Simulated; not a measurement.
A relaxation computed with an electronic-structure code, from input to last step.

```yaml
crystal:
  lattice:
    - [3.8955297781, 0.0, 0.0]
    - [0.0, 3.8955297781, 0.0]
    - [0.0, 0.0, 8.4039753999]
  atoms:
    - { symbol: Bi, position: [0.0, 0.5, 0.1489525414] }
    - { symbol: Bi, position: [0.5, 0.0, 0.8510474586] }
    - { symbol: Br, position: [0.0, 0.5, 0.6649910997] }
    - { symbol: Br, position: [0.5, 0.0, 0.3350089003] }
    - { symbol: O, position: [0.0, 0.0, 0.0] }
    - { symbol: O, position: [0.5, 0.5, 0.0] }
basis:
  ecutwfc: 420
kpoints:
  mp_grid: { grid: [8, 8, 4] }
hamiltonian:
  xc: pbe
scf:
  occupations: { method: gaussian, width: 0.02 }
output:
  forces: true
  stress: true
  eigenvalues: true
relax:
  adjacent_minimum: "off"
  f_tol: 0.01
  max_steps: 30
  cell: { stress_tol: 0.1, fix: [volume] }
```

```bash
dft run input.yaml --threads 1 --pin off --max-ram 2560MiB --backend cpu --events-out ev --progress --plain --runs-dir out
```

Computed with DFT PBE, scalar-relativistic, plane waves, PAW.

The volume is held at 0.88 times that of the relaxed cell.

Of 5 frames 4 are shown, positions in Å and forces in eV/Å; the SCF threshold varies from step to step. Steps run on the plane waves of an earlier cell, with a Pulay correction in the pressure. The basis is chosen afresh for the last frame, the zero of the energies, and at times for earlier ones too; energy and pressure step there, also at an unchanged geometry.

```xyz
6
Lattice="3.8955 0.0000 0.0000 0.0000 3.8955 0.0000 0.0000 0.0000 8.4040" Properties=species:S:1:pos:R:3:forces:R:3 pbc="T T T" step=1 free_energy_over_end_meV_per_atom=5.04 pressure_GPa=4.07
Bi    0.0000    1.9478    1.2518    0.0000    0.0000    0.3805
Bi    1.9478    0.0000    7.1522    0.0000    0.0000   -0.3805
Br    0.0000    1.9478    5.5886    0.0000    0.0000   -0.1440
Br    1.9478    0.0000    2.8154    0.0000    0.0000    0.1440
O     0.0000    0.0000    0.0000    0.0000    0.0000    0.0000
O     1.9478    1.9478    0.0000    0.0000    0.0000    0.0000
6
Lattice="3.9216 0.0000 0.0000 0.0000 3.9216 0.0000 0.0000 0.0000 8.2928" Properties=species:S:1:pos:R:3:forces:R:3 pbc="T T T" step=2 free_energy_over_end_meV_per_atom=1.58 pressure_GPa=1.44
Bi    0.0000    1.9608    1.2898    0.0000    0.0000   -0.3234
Bi    1.9608    0.0000    7.0030    0.0000    0.0000    0.3234
Br    0.0000    1.9608    5.4342    0.0000    0.0000    0.0364
Br    1.9608    0.0000    2.8587    0.0000    0.0000   -0.0364
O     0.0000    0.0000    0.0000    0.0000    0.0000    0.0000
O     1.9608    1.9608    0.0000    0.0000    0.0000    0.0000
6
Lattice="3.9360 0.0000 0.0000 0.0000 3.9360 0.0000 0.0000 0.0000 8.2319" Properties=species:S:1:pos:R:3:forces:R:3 pbc="T T T" step=3 free_energy_over_end_meV_per_atom=0.12 pressure_GPa=1.85
Bi    0.0000    1.9680    1.2630    0.0000    0.0000    0.0237
Bi    1.9680    0.0000    6.9689    0.0000    0.0000   -0.0237
Br    0.0000    1.9680    5.4037    0.0000    0.0000    0.0244
Br    1.9680    0.0000    2.8281    0.0000    0.0000   -0.0244
O     0.0000    0.0000    0.0000    0.0000    0.0000    0.0000
O     1.9680    1.9680    0.0000    0.0000    0.0000    0.0000
6
Lattice="3.9356 0.0000 0.0000 0.0000 3.9356 0.0000 0.0000 0.0000 8.2339" Properties=species:S:1:pos:R:3:forces:R:3 pbc="T T T" step=5 free_energy_over_end_meV_per_atom=0.00 pressure_GPa=1.91
Bi    0.0000    1.9678    1.2638    0.0000    0.0000   -0.0041
Bi    1.9678    0.0000    6.9701    0.0000    0.0000    0.0041
Br    0.0000    1.9678    5.4121    0.0000    0.0000   -0.0062
Br    1.9678    0.0000    2.8218    0.0000    0.0000    0.0062
O     0.0000    0.0000    0.0000    0.0000    0.0000    0.0000
O     1.9678    1.9678    0.0000    0.0000    0.0000    0.0000
```

The run took 29 s on 1 thread of AMD EPYC 9R14 (Zen 4) (shared host), peak memory 0.54 GiB.

Spin–orbit coupling is left out, which can shift energies with elements as heavy as these.